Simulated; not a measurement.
# CuO (P1): notebook

One crystal, CuO, is run at these levels: PBE; tasks: single point.

Everything below comes from runs of the program. Logs are shortened: lines on timing, memory, paths and dates and some standing lists are left out, and cuts for length are marked.

## (1) The cell of the first run

The typed cell holds 6 atoms: a = 4.161 Å, b = 4.161 Å, c = 3.888 Å, α = 90.00°, β = 90.00°, γ = 90.00°.

The cell comes from a database or a generator and needn't be the stable form of this composition.

## (2) Single point, PBE (all atoms moved at random, sigma 0.1 Å a component)

input.yaml reads:

```yaml
crystal:
  lattice:
    - [4.160937, 0.0, 0.0]
    - [0.0, 4.160937, 0.0]
    - [0.0, 0.0, 3.887643]
  atoms:
    - { symbol: Cu, position: [0.97755288, 0.9881666, 0.96033058] }
    - { symbol: Cu, position: [0.03966959, 0.52611003, 0.51816729] }
    - { symbol: Cu, position: [0.48115974, 0.99341849, 0.50592346] }
    - { symbol: O, position: [0.0110367, 0.50281741, 0.97548] }
    - { symbol: O, position: [0.46135738, 0.9887535, 0.98674171] }
    - { symbol: O, position: [0.02922369, 0.00073396, 0.55335695] }
kpoints:
  mp_grid: { grid: [7, 7, 7] }
scf:
  occupations: { method: fermi_dirac, width: 0.05 }
hamiltonian:
  xc: pbe
  pseudopotentials: { kind: all_electron, lapw: { basis_error: 0.001 } }
output:
  forces: true
  stress: true
  eigenvalues: true
  populations: true
```

Potentials or basis: all-electron LAPW, scalar-relativistic.

The run is started by

```sh
$ dft run input.yaml --threads 4 --pin off --max-ram 12288MiB --backend cpu --events-out ev --progress --plain --runs-dir out
```

What it wrote:

```text
Warning: RAYON_NUM_THREADS=4 ignored (pool sized by the plan → 4); use --threads N
Cu: projections on atomic orbitals take those of the free atom 1s2 2s2 2p6 3s2 3p6 3d10 4s1, of charge +0.00 (hamiltonian.pseudopotentials.projection_atoms)
O: projections on atomic orbitals take those of the free atom 1s2 2s2 2p4, of charge +0.00 (hamiltonian.pseudopotentials.projection_atoms)
LAPW: plane waves up to 13.238 Å⁻¹, error target 1.0e-3 eV per atom; small_component_spin mean_spin; O in spheres of 0.705 Å, 8 of its electrons in bands, Dirac shells []; Cu in spheres of 0.892 Å, 25 of its electrons in bands, Dirac shells [] (how accurate: hamiltonian.pseudopotentials.lapw.basis_error, Limitations)
Engine: dft, x86_64-unknown-linux-gnu
Pseudopotentials: kind: all_electron
Pseudopotential: Cu, LAPW, valence charge 25, lapw/all_electron/scalar/gaussian/Cu, Koelling and Harmon's equation, gaussian nucleus
Pseudopotential: O, LAPW, valence charge 8, lapw/all_electron/scalar/gaussian/O, Koelling and Harmon's equation, gaussian nucleus
Functional definition: PBE
  parameter kappa = 0.804
  parameter beta = 0.06672455060314922
  exchange = pbe_x(kappa = kappa, mu = beta*pi^2/3)
  correlation = pbe_c(beta = beta)
Crystal: 6 atoms, lattice volume = 67.308 Å³
Basis set: ecut = 667.6364485697721 eV, 2633 PW (Γ), exchange–correlation at level 2
Bands: 60, of which v1, the nominal top of the filled ones, is band 50 counted from 1 (49 counted from 0)
Symmetry: 1 space group operations
Space group: P1 (ITA 1), of the structure as read, at distance tolerance 4.1e-5 Å
k-points: 172 of 343 (time reversal used)
Non-local potential: Cu, projectors of the file, none
Non-local potential: O, projectors of the file, none
Initial density: superposition of atomic densities (chi_scale 0.1, normalization cell, long waves kept (reshape's long-wave potential 0.04 eV rms))
Initial wavefunctions: plane waves of lowest kinetic energy (no species holds an atomic orbital)
Functional: x = pbe(κ = 0.804, μ = 0.2195149727645171), c = pbe(β = 0.06672455060314922)
iter 1 solved again at ethr=3.05e-2 eV; its pass at ethr=1.00e-1 eV (dr2=3.02e1 eV) is discarded
SCF iter   1: F=—  HF=-141250.789628 eV  |F-HF|=—  |Δ(HF+E_count)|=         —  Δρ=1.97e-1  dr2=3.02e1  ethr=3.05e-2  ⟨swp⟩=2.0  Hψ=61207  notcnv=0
preconditioner: auto → LDOS  [metal: Δε(μ)=0.001 eV  Ē_g=12.632 eV  σ=0.050 eV  W_gap=0.01  n_scr=26 (ndim 8)  ℏωp=32.3 eV  f_vac=0.164  D(μ)=5.79/eV (n_scr^D=80)  β→1.0]
SCF iter   2: F=—  HF=-141241.454644 eV  |F-HF|=—  |Δ(HF+E_count)|=    9.33e0  Δρ=8.28e-2  dr2=4.23e0  ethr=3.05e-2  ⟨swp⟩=3.0  Hψ=30968  notcnv=0
SCF iter   3: F=—  HF=-141241.135841 eV  |F-HF|=—  |Δ(HF+E_count)|=   3.19e-1  Δρ=4.18e-2  dr2=1.09e0  ethr=4.27e-3  ⟨swp⟩=3.0  Hψ=30297  notcnv=0
SCF iter   4: F=—  HF=-141240.471372 eV  |F-HF|=—  |Δ(HF+E_count)|=         —  Δρ=2.06e-2  dr2=4.29e-1  ethr=1.11e-3  ⟨swp⟩=3.0  Hψ=30645  notcnv=0
the basis was enlarged: its passes take 950.1 KiB over the memory plan, 4 of 4 planned eigensolver slots
iter 5 solved again at ethr=2.91e-5 eV; its pass at ethr=4.34e-4 eV (dr2=2.89e-2 eV) is discarded
SCF iter   5: F=—  HF=-141240.399474 eV  |F-HF|=—  |Δ(HF+E_count)|=   7.19e-2  Δρ=6.25e-3  dr2=2.88e-2  ethr=2.91e-5  ⟨swp⟩=2.0  Hψ=51652  notcnv=0
SCF iter   6: F=—  HF=-141240.393353 eV  |F-HF|=—  |Δ(HF+E_count)|=   6.12e-3  Δρ=1.68e-3  dr2=1.95e-3  ethr=2.91e-5  ⟨swp⟩=3.0  Hψ=31895  notcnv=0
SCF iter   7: F=—  HF=-141240.392861 eV  |F-HF|=—  |Δ(HF+E_count)|=   4.92e-4  Δρ=3.85e-4  dr2=1.60e-4  ethr=1.97e-6  ⟨swp⟩=3.0  Hψ=30878  notcnv=0
SCF iter   8: F=—  HF=-141240.392850 eV  |F-HF|=—  |Δ(HF+E_count)|=   1.11e-5  Δρ=1.50e-4  dr2=1.35e-5  ethr=1.61e-7  ⟨swp⟩=3.0  Hψ=29693  notcnv=0
SCF iter   9: F=—  HF=-141240.392851 eV  |F-HF|=—  |Δ(HF+E_count)|=   1.22e-6  Δρ=4.81e-5  dr2=1.53e-6  ethr=1.36e-8  ⟨swp⟩=3.0  Hψ=28792  notcnv=0
SCF iter  10: F=—  HF=-141240.392851 eV  |F-HF|=—  |Δ(HF+E_count)|=   2.22e-7  Δρ=1.48e-5  dr2=1.77e-7  ethr=1.55e-9  ⟨swp⟩=2.9  Hψ=28489  notcnv=0
SCF iter  11: F=-141240.392851 eV  HF=-141240.392851 eV  |F-HF|=2.22e-8  |Δ(HF+E_count)|=   9.72e-9  Δρ=4.59e-6  dr2=1.81e-8  ethr=1.79e-10  ⟨swp⟩=3.0  Hψ=29605  notcnv=0
SCF 1 converged in 11 iterations: F = -141240.392851 eV  dr2 = 1.81e-8
SCF converged after 11 iterations
Free energy (F): -141240.392851 eV
Harris-Foulkes:  -141240.392851 eV  (|F-HF|=2.22e-8)
Internal energy: -141240.361658 eV  (E = F + TS)
E sigma→0 (E₀):  -141240.377255 eV
Entropy (-TS):   -0.031193 eV (-5.199 meV/atom)
Fermi energy:    10.106385 eV
--- Per-component energies (eV) ---
  E_band       = -20685.508296
  E_kinetic    = 143572.331698
  E_xc         = -6217.479259
  E_electrostatic = -278595.214096  (all electrons and nuclei)
  E_smearing   = -0.031193  (= −TS)
  E_closure    = 0.000000  (closes the sum)
  E_atoms      = -141214.307880  (free atoms, spherical and without spin; not in F)
  Σ components = -141240.392851   (vs F -141240.392851, Δ=0.00e0)
  Basis errors (estimates in eV, not in F): energy 5.3e-4 per atom: plane waves 4.9e-4 (3.0e-4 summed), levels above the bands 1.5e-120, relativity 1.6e-7, radial functions 3.3e-5, core shells 2.1e-7; eigenvalues (radial functions only) 2.0e-6; not estimated: angular momenta, meshes, grids; target (lapw.basis_error) 1.0e-3; muffin-tin radii O 0.705 Å, Cu 0.892 Å
--- Forces (eV/Å), atoms counted from 1 ---
  atom   1  Cu    -1.44063171     0.38504893     9.79054637
  atom   2  Cu    -0.07083190    -1.07116531    -2.65625045
  atom   3  Cu     1.52217572     0.14791781    -1.38344855
  atom   4  O     -0.36306373    -0.46276921     2.45363987
  atom   5  O      1.15177099     0.11540019     1.32888064
  atom   6  O     -0.79941049     0.88555565    -9.53335197
  max |Σ_I F_I| component: 1.59e-5 eV/Å
--- Stress (GPa, compression-positive) ---
        9.794556       0.295393      -4.642967
        0.295393       7.416895      -1.102295
       -4.642967      -1.102295      31.705569
  P = ⅓ Tr σ = 16.3057 GPa (163.057 kbar)
--- Band table (eV; the first three rows and the last of 172) ---
  k-point 0: bands = ["-904.9503", "-904.8221", "-904.8143", "-904.2164", "-904.2007", "-904.1562", "-904.1510", "-904.0569", "-904.0530", "-497.1139", "-495.5730", "-495.5339", "-102.9543", "-102.1913", "-102.1804", "-60.6071", "-60.2105", "-60.1959", "-59.7144", "-59.6730", "-59.6454", "-59.6314", "-59.3969", "-59.3887", "-10.4842", "-7.8944", "-7.3889", "3.3284", "3.4291", "3.4344", "6.0257", "6.2106", "6.3439", "6.5893", "6.8731", "7.0736", "7.1550", "7.3777", "7.5014", "7.6603", "7.8060", "7.8797", "8.0310", "8.1563", "8.3268", "8.4215", "8.6243", "8.7057", "8.8257", "8.9968", "9.1175", "11.2403", "15.9794", "17.3818", "18.6684", "18.8502", "20.9362", "21.9623", "23.2423", "24.2101"]
  k-point 1: bands = ["-904.9503", "-904.8221", "-904.8143", "-904.2164", "-904.2007", "-904.1562", "-904.1510", "-904.0569", "-904.0530", "-497.1139", "-495.5730", "-495.5339", "-102.9543", "-102.1913", "-102.1804", "-60.6072", "-60.2105", "-60.1959", "-59.7144", "-59.6730", "-59.6454", "-59.6314", "-59.3969", "-59.3887", "-10.4332", "-7.8908", "-7.3504", "3.0770", "3.4322", "3.4895", "5.5125", "5.8520", "6.0409", "6.1993", "6.9079", "7.0648", "7.3171", "7.3986", "7.5308", "7.6101", "7.7207", "7.8087", "8.0661", "8.2987", "8.3948", "8.5409", "8.7532", "8.9635", "9.0636", "9.1817", "9.3272", "11.9023", "16.2067", "17.7386", "18.4454", "18.6441", "20.3158", "22.6277", "23.1901", "23.8759"]
  k-point 2: bands = ["-904.9503", "-904.8221", "-904.8143", "-904.2164", "-904.2007", "-904.1562", "-904.1510", "-904.0569", "-904.0530", "-497.1139", "-495.5730", "-495.5339", "-102.9543", "-102.1913", "-102.1804", "-60.6072", "-60.2105", "-60.1958", "-59.7145", "-59.6731", "-59.6455", "-59.6314", "-59.3969", "-59.3887", "-10.3129", "-7.8884", "-7.2612", "2.6872", "3.4466", "3.5149", "4.6187", "5.0866", "5.6059", "5.7103", "6.9527", "7.0553", "7.1728", "7.2586", "7.5214", "7.5949", "7.8101", "8.0002", "8.1627", "8.4588", "8.5689", "8.7692", "8.9330", "9.2090", "9.5053", "9.5358", "9.8162", "13.3027", "16.5965", "17.8963", "17.9893", "18.9526", "19.5916", "22.9722", "23.3396", "23.8475"]
  k-point 171: bands = ["-904.9503", "-904.8221", "-904.8143", "-904.2164", "-904.2007", "-904.1562", "-904.1510", "-904.0569", "-904.0530", "-497.1139", "-495.5730", "-495.5339", "-102.9543", "-102.1913", "-102.1804", "-60.6072", "-60.2105", "-60.1959", "-59.7144", "-59.6731", "-59.6464", "-59.6304", "-59.3983", "-59.3875", "-10.2635", "-7.7232", "-7.5289", "2.6796", "3.1700", "3.3674", "4.6905", "5.4649", "5.6069", "5.9319", "6.1830", "7.0969", "7.2179", "7.4461", "7.5855", "7.7715", "7.8802", "7.9481", "8.0489", "8.2857", "8.5644", "8.9058", "8.9986", "9.2161", "9.6024", "9.8831", "10.1390", "13.5655", "14.7061", "17.3068", "18.3480", "20.5101", "21.3152", "21.9006", "22.9345", "23.7137"]
--- Löwdin populations: 6 sites ---
  site symbol       q [e]
     0     Cu     27.7668
     1     Cu     28.0582
     2     Cu     28.0611
     3      O      8.9139
     4      O      8.9184
     5      O      8.9000
  spilling = 0.003437 (of n_electrons = 111.000000)
```

Run time: 5.9 min. Hardware: 4 threads of Intel Xeon Platinum 8375C at 2.90GHz (Ice Lake), shared host; peak memory 2.5 GiB.

What came out:

```yaml
Free_energy: -141240.3929 eV
Pressure: 16.3 GPa
Largest_force: 9.903 eV/Å
Band_gap_on_the_k_mesh: none (metal or under the smearing width)
Loewdin_charges: Cu +1.23, +0.94; O -0.91, -0.92, -0.90 e
```

Forces on the atoms (eV/Å):
```
Cu  -1.441  0.385  9.791
Cu  -0.071 -1.071 -2.656
Cu   1.522  0.148 -1.383
O   -0.363 -0.463  2.454
O    1.152  0.115  1.329
O   -0.799  0.886 -9.533
```

Caveat: the atomic charges don't sum to the cell's charge; so large a pressure means that the cell lies far from this level's equilibrium, or that cutoff or potentials fall short; an odd number of electrons without spin polarisation forces a metal; a magnetic or distorted state may lie lower; the run has no spin polarisation; semilocal functionals often make such compounds metallic where correlation or magnetic order opens a gap, which also shifts bond lengths.

## (3) Single point, PBE (atoms moved at random, drawn with an rms of 0.05 Å)

input.yaml reads:

```yaml
crystal:
  lattice:
    - [4.160937, 0.0, 0.0]
    - [0.0, 4.160937, 0.0]
    - [0.0, 0.0, 3.887643]
  atoms:
    - { symbol: Cu, position: [0.982183, 0.993632, 0.949392] }
    - { symbol: Cu, position: [0.038394, 0.525617, 0.511825] }
    - { symbol: Cu, position: [0.491989, 0.988995, 0.506008] }
    - { symbol: O, position: [0.014496, 0.497643, 0.977748] }
    - { symbol: O, position: [0.465834, 0.982358, 0.986021] }
    - { symbol: O, position: [0.029241, -0.003457, 0.562476] }
kpoints:
  mp_grid: { grid: [7, 7, 7] }
scf:
  occupations: { method: fermi_dirac, width: 0.05 }
hamiltonian:
  xc: pbe
  pseudopotentials: { kind: all_electron, lapw: { basis_error: 0.001 } }
output:
  forces: true
  stress: true
  eigenvalues: true
  populations: true
```

Potentials or basis: all-electron LAPW, scalar-relativistic.

The run is started by

```sh
$ dft run input.yaml --threads 4 --pin off --max-ram 12288MiB --backend cpu --events-out ev --progress --plain --runs-dir out
```

What it wrote:

```text
Warning: RAYON_NUM_THREADS=4 ignored (pool sized by the plan → 4); use --threads N
Cu: projections on atomic orbitals take those of the free atom 1s2 2s2 2p6 3s2 3p6 3d10 4s1, of charge +0.00 (hamiltonian.pseudopotentials.projection_atoms)
O: projections on atomic orbitals take those of the free atom 1s2 2s2 2p4, of charge +0.00 (hamiltonian.pseudopotentials.projection_atoms)
LAPW: plane waves up to 13.956 Å⁻¹, error target 1.0e-3 eV per atom; small_component_spin mean_spin; O in spheres of 0.667 Å, 8 of its electrons in bands, Dirac shells []; Cu in spheres of 0.850 Å, 25 of its electrons in bands, Dirac shells [] (how accurate: hamiltonian.pseudopotentials.lapw.basis_error, Limitations)
[... 9 set-up lines as earlier in the session ...]
Crystal: 6 atoms, lattice volume = 67.308 Å³
Basis set: ecut = 742.0197597974425 eV, 3101 PW (Γ), exchange–correlation at level 2
Bands: 60, of which v1, the nominal top of the filled ones, is band 50 counted from 1 (49 counted from 0)
[... 1 set-up line as earlier in the session ...]
[... 39 lines left out ...]
  Basis errors (estimates in eV, not in F): energy 5.6e-4 per atom: plane waves 5.1e-4 (3.1e-4 summed), levels above the bands 1.2e-120, relativity 4.5e-8, radial functions 5.3e-5, core shells 8.5e-7; eigenvalues (radial functions only) 1.6e-6; not estimated: angular momenta, meshes, grids; target (lapw.basis_error) 1.0e-3; muffin-tin radii O 0.667 Å, Cu 0.850 Å
--- Forces (eV/Å), atoms counted from 1 ---
  atom   1  Cu    -1.95527764     0.23750904    14.56254120
  atom   2  Cu    -0.05953778    -1.07341323    -2.23401099
  atom   3  Cu     1.02159435     0.11861396    -1.49837490
  atom   4  O     -0.31889219    -0.24183343     1.94759301
  atom   5  O      1.11880082     0.15356048     1.38477898
  atom   6  O      0.19332297     0.80557443   -14.16254813
  max |Σ_I F_I| component: 2.08e-5 eV/Å
--- Stress (GPa, compression-positive) ---
        9.775486       0.255505      -6.084511
        0.255505       8.160330      -0.420057
       -6.084511      -0.420057      44.431010
  P = ⅓ Tr σ = 20.7889 GPa (207.889 kbar)
--- Band table (eV; the first three rows and the last of 172) ---
  k-point 0: bands = ["-905.1779", "-904.9705", "-904.9646", "-904.1510", "-904.1460", "-904.0978", "-904.0941", "-904.0011", "-903.9988", "-497.1961", "-495.5274", "-495.5048", "-103.1768", "-102.1319", "-102.1252", "-60.9837", "-60.3666", "-60.3545", "-59.6398", "-59.6210", "-59.5858", "-59.5797", "-59.3455", "-59.3380", "-10.7403", "-7.8690", "-7.3371", "3.0177", "3.1321", "3.1583", "5.8381", "6.0208", "6.1146", "6.6092", "6.8750", "7.1202", "7.3652", "7.4301", "7.4892", "7.6821", "7.8653", "7.9232", "8.0537", "8.2265", "8.3962", "8.5247", "8.6248", "8.7327", "8.8122", "9.0201", "9.2439", "11.2410", "15.8743", "17.4271", "18.6142", "18.7671", "20.9743", "21.9866", "23.2416", "24.1702"]
  k-point 1: bands = ["-905.1779", "-904.9705", "-904.9646", "-904.1510", "-904.1460", "-904.0978", "-904.0941", "-904.0011", "-903.9988", "-497.1961", "-495.5274", "-495.5048", "-103.1768", "-102.1319", "-102.1252", "-60.9838", "-60.3666", "-60.3544", "-59.6398", "-59.6210", "-59.5858", "-59.5797", "-59.3455", "-59.3380", "-10.6941", "-7.8600", "-7.2979", "2.7722", "3.1294", "3.1874", "5.3858", "5.7455", "5.9368", "6.1846", "6.8948", "7.1248", "7.4005", "7.4557", "7.5160", "7.6183", "7.7473", "7.8671", "8.0916", "8.3495", "8.4386", "8.6190", "8.8132", "8.9726", "9.0752", "9.2451", "9.3544", "11.9159", "16.0930", "17.7942", "18.3852", "18.5527", "20.3442", "22.6453", "23.1822", "23.9109"]
  k-point 2: bands = ["-905.1779", "-904.9705", "-904.9646", "-904.1510", "-904.1460", "-904.0978", "-904.0941", "-904.0011", "-903.9988", "-497.1961", "-495.5274", "-495.5048", "-103.1768", "-102.1319", "-102.1252", "-60.9838", "-60.3666", "-60.3544", "-59.6399", "-59.6211", "-59.5858", "-59.5797", "-59.3455", "-59.3380", "-10.5858", "-7.8435", "-7.2076", "2.3555", "3.1212", "3.1827", "4.5829", "5.1188", "5.5941", "5.6460", "6.9508", "7.1370", "7.2185", "7.3119", "7.4590", "7.4968", "7.8854", "8.0640", "8.1922", "8.4802", "8.6197", "8.7905", "9.0050", "9.2319", "9.5265", "9.5846", "9.8251", "13.3178", "16.4741", "17.8386", "17.9175", "18.9856", "19.5813", "22.9773", "23.3913", "23.8042"]
  k-point 171: bands = ["-905.1779", "-904.9705", "-904.9646", "-904.1510", "-904.1460", "-904.0978", "-904.0941", "-904.0011", "-903.9988", "-497.1961", "-495.5274", "-495.5048", "-103.1768", "-102.1319", "-102.1253", "-60.9838", "-60.3666", "-60.3544", "-59.6398", "-59.6210", "-59.5877", "-59.5778", "-59.3471", "-59.3367", "-10.5412", "-7.6706", "-7.4898", "2.4290", "2.9178", "3.0421", "4.6192", "5.3803", "5.6398", "6.0147", "6.2199", "7.0382", "7.2364", "7.4028", "7.6561", "7.8050", "7.8922", "7.9423", "8.0435", "8.2590", "8.5573", "8.9222", "9.0206", "9.2244", "9.6588", "9.8876", "10.1981", "13.5477", "14.6794", "17.2961", "18.2238", "20.4974", "21.3400", "21.9162", "22.9836", "23.7002"]
--- Löwdin populations: 6 sites ---
  site symbol       q [e]
     0     Cu     27.7432
     1     Cu     28.0698
     2     Cu     28.0760
     3      O      8.9193
     4      O      8.9216
     5      O      8.8837
  spilling = 0.003480 (of n_electrons = 111.000000)
```

Wall time 6.8 min (4 threads of Intel Xeon Platinum 8375C at 2.90GHz (Ice Lake), shared host); peak memory 2.8 GiB.

Results:

- Free energy: -141239.5768 eV
- Pressure: 20.8 GPa
- Largest force: 14.695 eV/Å
- Band gap on the k mesh: none (metal or under the smearing width)
- Loewdin charges: Cu +1.26, +0.93, +0.92; O -0.92, -0.88 e

Forces on the atoms (eV/Å):
```
Cu   -1.955   0.238  14.563
Cu   -0.060  -1.073  -2.234
Cu    1.022   0.119  -1.498
O    -0.319  -0.242   1.948
O     1.119   0.154   1.385
O     0.193   0.806 -14.163
```

Stress tensor (GPa, compression positive):
```
 9.78  0.26 -6.08
 0.26  8.16 -0.42
-6.08 -0.42 44.43
```

Caveat: the atomic charges don't sum to the cell's charge; an odd number of electrons without spin polarisation forces a metal; a magnetic or distorted state may lie lower; the run has no spin polarisation; semilocal functionals often make such compounds metallic where correlation or magnetic order opens a gap, which also shifts bond lengths.
